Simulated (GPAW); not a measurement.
**AgCl (Chlorargyrite) in GPAW: the effect of target pressure**

The system is AgCl (Chlorargyrite).

```xyz
2
Lattice="0.0000 2.7350 2.7350 2.7350 0.0000 2.7350 2.7350 2.7350 0.0000" Properties=species:S:1:pos:R:3 pbc="T T T"
Ag    0.0000    0.0000    0.0000
Cl    2.7350    2.7350    2.7350
```

Alike in all runs:

| Quantity | Value |
| --- | --- |
| Program | GPAW 26.7.0 |
| Task | relaxation of cell and atoms |
| Functional | PBEsol |
| Potentials or basis | PAW data sets generated in the run's folder for this functional |
| Cutoff | 600 eV |
| Basis | pw |
| k mesh | 8 × 8 × 8 |
| Occupations | fermi-dirac, width 0.05 eV |
| Spin | no spin polarisation |

Each run relaxes the cell or the atoms first.

```csv
target pressure,target pressure,relaxed volume (Å³/atom),gap on the mesh (eV)
0 GPa,-,20.24,0.70
2 GPa,2 GPa,19.60,0.70
5 GPa,5 GPa,18.84,0.71
10 GPa,10 GPa,?,?
20 GPa,20 GPa,16.50,0.81
30 GPa,30 GPa,15.57,0.89
```

**Question.** What does the run with target pressure 10 GPa give?

**Answer.** Relaxed volume 17.85 Å³/atom; gap on the mesh 0.74 eV.

Worked out: In Murnaghan's law V^(-B') rises as a straight line in P. The other rows fit best with B' = 4.6, V0 = 20.24 Å³/atom and B0 = 59 GPa, which gives 17.85 Å³/atom at 10 GPa, against the run's 17.85. A parabola through the other rows of the gap on the mesh, of slope 0.00557 eV per GPa there, gives 0.74 eV, against the run's 0.74.

Caveats: the real-space grid changes only in steps as the cell moves; the volume moved by over 15 % at a fixed basis, so the end points are rough (some runs).

A k mesh can miss the band edges.

Cost: 6 timed runs behind this (PBEsol cell relaxation; inputs of 2 atoms) needed 65 s to 2.1 min of wall time each (median 1.7 min), on one thread of AMD EPYC 7R43 (Zen 3). The hosts were shared, so the times are rough.
